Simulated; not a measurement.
ScAl3: the effect of target pressure

Crystal: ScAl3.

```
CELL_PARAMETERS angstrom
4.08781 0.00000 0.00000
0.00000 4.08781 0.00000
0.00000 0.00000 4.08781
ATOMIC_POSITIONS crystal
Sc 0.00000 0.00000 0.00000
Al 0.50000 0.50000 0.00000
Al 0.00000 0.50000 0.50000
Al 0.50000 0.00000 0.50000
```

The cell is a database's computed one.

Alike in all runs:

| Property | Result |
| --- | --- |
| Program | unnamed code |
| Task | relaxation of cell and atoms |
| Functional | PBEsol |
| Potentials or basis | built-in PAW |
| Cutoff | 420 eV (not typed: the program's choice for these potentials) |
| k mesh | 7 × 7 × 7 |
| Occupations | fermi-dirac, width 0.05 eV |
| Spin | no spin polarisation |

Each run relaxes the cell or the atoms first.

**Question.** One run gave: relaxed volume 13.63 Å³/atom. Which target pressure did it use?
A. 20 GPa
B. 10 GPa
C. 30 GPa
D. 0 GPa
E. 5 GPa

**Answer.** C.

```csv
target pressure,relaxed volume (Å³/atom)
0 GPa,16.87
2 GPa,16.52
5 GPa,16.06
10 GPa,15.41
20 GPa,14.40
30 GPa,13.63
```

Caveats: the plane-wave basis is chosen anew once the cell has moved, so the energies of steps on either side of that aren't comparable; the PAW data sets come from PBE, with cores solved anew for the run's functional, which leaves a small shift of forces and pressure; the volume moved by over 15 % (some runs).

Time and hardware: 6 timed runs behind this (PBEsol cell relaxation; inputs of 4 atoms) needed 3.2 to 6.5 s of wall time each (median 5.5 s), on 2 threads of Arm Neoverse V1. Launch command: `dft run input.yaml --threads 2 --pin off --max-ram 5632MiB --backend cpu --events-out ev --progress --plain --runs-dir out`. The hosts were shared, so the times are rough. The program was a development build.
